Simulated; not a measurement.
**AlP: energy along a strain**

AlP, F-43m, a = 5.507 Å. The program: PBE, PAW, 420 eV, Γ-centred 8×8×8 mesh on 2 atoms, Gaussian smearing 0.05 eV; no spin polarisation. Cell vectors (Å): 0.000 2.753 2.753; 2.753 0.000 2.753; 2.753 2.753 0.000. The cell is strained by x per cent times the pattern (1 0 0 0 0 0) in the order xx yy zz yz xz xy (engineering shears), with fractional coordinates held. y is the free energy over the start, V0 = 20.874 Å³/atom.

```
x (%) y (meV/atom)
-4.00             ?
-3.00          7.64
-2.00          3.42
-1.00          0.88
 0.00          0.00
 1.00          0.76
 2.00          3.13
 3.00          7.10
 3.50          9.67
 4.00         12.63
```

Question: Fit y = c1 x + c2 x² + c3 x³ to the other rows, get the stiffness along the pattern, and predict the missing energy.

Answer: Least squares on the rows shown. y = −0.05633 x + 0.8188 x² − 0.003811 x³. The clamped-ion stiffness p·C·p = 2 × 8.188 eV × 160.2 / 20.874 Å³ = 126 GPa, which is C11 in these axes; c1 is there for the stress left in the start, which by itself gives a slope of -0.06 meV/atom per %. At x = -4.00 the fit asked for gives 13.57 meV/atom. The run gave 13.56 meV/atom, so the fit is 0.01 meV/atom too high, a small miss on the scale of the series.

Cost: 10 runs of about 0.3 core-minutes in all, on Arm Neoverse V2 (shared hosts).